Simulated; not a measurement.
This script for a convergence test of the k-point mesh of TaN, space group Fm-3m with the Python package of the program (0.2.0) holds a mistake.

`kconv_tan.py`:
```python
import dft as az
from pymatgen.core import Lattice, Structure
from pymatgen.io.ase import AseAtomsAdaptor

params = {
    "xc": "pbe",
    "ecut": 550,
    "filling": "fixed",
    "width_ev": 0.1,
}

pmg_structure = Structure(
    Lattice([(0.0, 2.179, 2.179), (2.179, 0.0, 2.179), (2.179, 2.179, 0.0)]),
    ["Ta", "N"],
    [
        (0.5, 0.5, 0.5),
        (0.0, 0.0, 0.0),
    ],
)
system = az.Crystal.from_ase(AseAtomsAdaptor.get_atoms(pmg_structure))

job = (
    system.calculation()
    .functional(params["xc"])
    .basis(params["ecut"])
    .occupations(params["filling"], width=params["width_ev"])
    .forces()
    .stress()
)

rows = []
for value in [1.0, 0.6, 0.4, 0.3]:
    report = job.kpoints(spacing=value).run().report
    rows.append((value, report["free_energy_ev"] / len(report["lattice"]["sites"]), report["n_iterations"], sum(report["stress_gpa"][i][i] for i in range(3)) / 3, max(abs(f) for row in report["forces_ev_ang"] for f in row), report["n_kpoints"]))

print("spacing (1/A)   F/atom (eV)    iterations       P (GPa)  max component (eV/A)      k-points")
for row in rows:
    print(f"{str(row[0]):>12s}  {row[1]:12.5f}  {row[2]:12d}  {row[3]:12.3f}  {row[4]:20.4f}  {row[5]:12d}")

for row in rows[:-1]:
    shift = 1000 * (row[1] - rows[-1][1])
    print(f"{row[0]}: {shift:+.2f} meV/atom" + ("  (within 2 meV)" if abs(shift) < 2 else ""))
```

```console
$ python kconv_tan.py
DeckWarning: scf.occupations.width is set but nothing reads it: it is the width of a smearing, and this deck's scf.occupations.method fills the bands without one; leave width out of the next deck (a restart compares it), or set method to a smearing (fermi_dirac, gaussian, methfessel_paxton, cold)
RunWarning: iter 1: σ=0 fill of 9 bands saw a band overlap (occupied 22.4224 eV > unoccupied 20.1731 eV) — on an unconverged iterate often a transient of an unconverged empty band; one that stands at the close is told there (band_overlap_at_count); if the run fails to converge, the spectrum is likely genuinely metallic at σ=0 — use a smearing of finite width or the tetrahedron method (which not every kind of run takes: see the entry of scf.occupations.method in the input reference), with at [...]
RunWarning: a fill by count may have filled part of one level: at k-index 0 the highest filled band, 20.103510 eV, and the lowest empty band, 20.103510 eV, stand 1.776e-14 eV apart, within the solve's uncertainty, 3.162e-4 eV. If they are one level, whatever splits it, however little, can move the result. A smearing (`scf.occupations.method` with a `width`) well over the split that the run's distortions make, where the deck can take one, can fill the level evenly. On an open shell (a free atom, [...]
RunWarning: the bands overlap at the fill by count (9 filled at each k-point of a channel): the highest filled level, 22.396483 eV at k-index 1, stands 2.2930 eV over the lowest empty one, 20.103510 eV at k-index 0, so that a fill of the lowest levels lies lower and no gap is reported. A metal, or a carrier in a host's bands, wants a smearing of finite width or the tetrahedron method (`scf.occupations.method`). A defect's level that its images broaden is meant whole, and this fill is then the [...]
spacing (1/A)   F/atom (eV)    iterations       P (GPa)  max component (eV/A)      k-points
         1.0   -5158.51470             6        24.969                0.0000             4
         0.6   -5158.66169             6        20.686                0.0000            10
         0.4   -5158.70747             6        19.499                0.0000            20
         0.3   -5158.72910             6        18.847                0.0000            35
1.0: +214.40 meV/atom
0.6: +67.41 meV/atom
0.4: +21.63 meV/atom
```
(Warnings from the package without file and line, shortened, repeats left out.)

The script ran to its end, but the result can't be trusted. Why?

The fault: fixed occupations were asked for with a width. The correction:

```diff
--- before
+++ after
@@ -7,4 +7,2 @@
     "ecut": 550,
-    "filling": "fixed",
-    "width_ev": 0.1,
 }
@@ -25,3 +23,3 @@
     .basis(params["ecut"])
-    .occupations(params["filling"], width=params["width_ev"])
+    .occupations(az.OccupationsMethod.FERMI_DIRAC)
     .forces()
```

With that change:

```console
$ python kconv_tan.py
spacing (1/A)   F/atom (eV)    iterations       P (GPa)  max component (eV/A)      k-points
         1.0   -5158.71023             6        21.099                0.0000             4
         0.6   -5158.96348             6        14.101                0.0000            10
         0.4   -5158.96260             6        14.393                0.0000            20
         0.3   -5158.95082             6        14.628                0.0000            35
1.0: +240.59 meV/atom
0.6: -12.66 meV/atom
0.4: -11.78 meV/atom
```

What to keep in mind:
- No spin polarisation was allowed.
- Forces vanish by symmetry here and test nothing.
- Pressure is positive in compression.
- Spin-orbit coupling, which matters for elements this heavy, is left out.
- At these settings the cell as given stands under about 15 GPa, so it isn't at this functional's equilibrium volume.
- The starting cell is as deposited in a crystallographic database; the results hold for this polymorph, which needn't be the stable one.
- Shifts are counted from the finest mesh, which is itself no proven limit.
- The whole script took 4 s on 1 thread of Intel(R) Xeon(R) Processor @ 2.30GHz (shared host), peak memory 0.54 GiB.
